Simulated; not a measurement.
# 5 guesses for TiBr2 and where they end

The calculation used an electronic-structure code, DFT PBE, scalar-relativistic, plane waves, PAW. All cells share a 420 eV cutoff and Γ-centred k meshes spaced at most about 0.3 Å⁻¹ (about 0.25 or finer for metals, 2π included). Collinear spin in cells that started with moments and kept them past the coarse steps, no spin elsewhere.

Each guess was relaxed in cell and atoms at zero pressure, within the symmetry of its start. Temperature and zero-point effects are left out. Coordination counts Br atoms around Ti (those within 1.25 times the shortest such distance or 1.15 times the sum of covalent radii, 1.27 where that leaves under three; a plus sign parts nearer from farther groups).

```tsv
guess	made from	start group	V start (Å³/atom)	end group	V end (Å³/atom)	coordination at the end	gap on mesh (eV)	largest moment (μB)	E over the lowest end (meV/atom)
1	random cell	P-6m2	33.9	P-6m2	27.5	Ti 6	0.73	-	0
2	random cell	Fm-3m	32.4	?	?	?	?	?	?
3	random cell	P4mm	28.0	P4/mmm	28.0	Ti 8	0	0.4	270
4	random cell	Cmcm	30.8	P4/mmm	26.6	Ti 2+4	0	1.5	329
5	a cell as deposited in COD	P-3m1	24.7	P-3m1 (cadmium iodide)	30.0	Ti 6	0	1.5	65
```

Guess 2 as it starts:

```cif
data_structure
_symmetry_space_group_name_H-M 'Fm-3m'
_symmetry_Int_Tables_number 225
_cell_length_a 7.2984
_cell_length_b 7.2984
_cell_length_c 7.2984
_cell_angle_alpha 90.000
_cell_angle_beta 90.000
_cell_angle_gamma 90.000
_cell_volume 388.76
loop_
_atom_site_label
_atom_site_type_symbol
_atom_site_symmetry_multiplicity
_atom_site_Wyckoff_symbol
_atom_site_fract_x
_atom_site_fract_y
_atom_site_fract_z
_atom_site_occupancy
Ti1 Ti 4 b 0.50000 0.00000 0.00000 1
Br1 Br 8 c 0.25000 0.75000 0.75000 1
```

Problem. Predict the end of this guess and its energy over the lowest end.

Solution. It ends in the fluorite type, space group Fm-3m (No. 225), with a = 6.670 Å, 24.7 Å³/atom and a gap of 0.89 eV, with moments up to 1.7 μB. It lies 0.33 eV/atom over the lowest end, within the noise of guess 4 and so the highest of the set. Counting Br atoms around Ti, this end has Ti 8 and the lowest (guess 1) has Ti 6.

```
Ti Br
1.0
     0.00000    3.33517    3.33517
     3.33517    0.00000    3.33517
     3.33517    3.33517    0.00000
Ti Br
1 2
Direct
  0.50000 0.50000 0.50000
  0.25000 0.25000 0.25000
  0.75000 0.75000 0.75000
```

The zero of energy is the elements' standard structures at the same level; no fitted shifts are applied. The references include crystalline Br.

Problem. Is the lowest end bound against the elements?

Solution. Yes: its formation energy is −1.131 eV/atom. Whether it is stable depends on the other phases of the system, which aren't compared here.

For metals, differences of a few meV/atom aren't resolved. No dispersion correction is applied, so the spacing and binding between layers, chains or molecules are poorly described (P-6m2, P-3m1, P4/mmm at 28.0 Å³/atom), and this can change margins and order among such cells. Kohn–Sham gaps at this level usually fall short of measured ones. In such compounds of Ti a zero gap at this level may well be an artefact, since no Hubbard U is applied. The reference form of Br is held partly by dispersion forces, which this level lacks. The magnetic state reached may not be the lowest. Cells relaxed within their symmetry can be saddle points. Some candidate types were left out of the draw beforehand, so a known form may be missing.

Cost: 5 of the runs behind this (PBE cell relaxation; inputs of 3 atoms) needed 10 s to 3.1 min of wall time each (median 48 s), on one thread of Arm Neoverse V2. Launch command: `dft run input.yaml --threads 1 --pin off --max-ram 2560MiB --backend cpu --events-out ev --progress --plain --runs-dir out`. The hosts were shared, and the program was a development build.
